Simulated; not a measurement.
Crystal: Ac.

```
Ac
1.0
     0.00000    2.65550    2.65550
     2.65550    0.00000    2.65550
     2.65550    2.65550    0.00000
Ac
1
Direct
  0.00000 0.00000 0.00000
```

Base run:

```yaml
Program: an electronic-structure code
Functional: PBEsol
Potentials_or_basis: all-electron LAPW, non-relativistic
Cutoff: 114 eV (chosen from the basis error)
Basis_error_allowed: 0.001 eV/atom
k_mesh: 9 × 9 × 9
Occupations: fermi-dirac, width 0.05 eV
Spin: no spin polarisation
```

Its results: pressure -7.8 GPa.

Question: The run is repeated on the same cell with these changes: potentials or basis from all-electron LAPW, non-relativistic to all-electron PAW datasets made for the crystal. What comes out?

Answer: Pressure 3.8 GPa.

Caveats: relativity is left out, which matters for the heavier elements (some runs).

The runs don't all hold the same shells in valence.

Timing: of two timed runs behind this (PBEsol band structure), the shorter took 2.6 s of wall time and the longer 4.6 s, on 2 threads of AMD EPYC 7R43 (Zen 3). The hosts were shared, so the times are rough. The program was a development build.
